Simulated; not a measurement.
The system is CdAu.

```
Au Cd
1.0
     3.32000    0.00000    0.00000
     0.00000    3.32000    0.00000
     0.00000    0.00000    3.32000
Au Cd
1 1
Cartesian
  0.0000 0.0000 0.0000
  1.6600 1.6600 1.6600
```

Base run:

- Program: an electronic-structure code
- Functional: PBEsol
- Potentials or basis: built-in PAW
- Cutoff: 420 eV (not typed: the program's choice for these potentials)
- k mesh: 8 × 8 × 8
- Occupations: gaussian, width 0.05 eV
- Spin: no spin polarisation

Its results: band gap on the k mesh none (metal or under the smearing width); pressure -0.2 GPa.

The run is repeated on the same cell with these changes: functional from PBEsol to PBE; occupations from gaussian, width 0.05 eV to gaussian, width 0.02 eV. What comes out?

Band gap on the k mesh none (metal or under the smearing width); pressure 6.7 GPa.

Caveats: the PAW data sets come from PBE, with cores solved anew for the run's functional, which leaves a small shift of forces and pressure (some runs).

Wall time of the runs with 2 atoms in the input: PBE single point, 0.79 s; PBEsol single point, 0.86 s. They ran on 2 threads of Arm Neoverse V2. Each time covers all that its run computed. The hosts were shared, so the times are rough. The program was a development build.
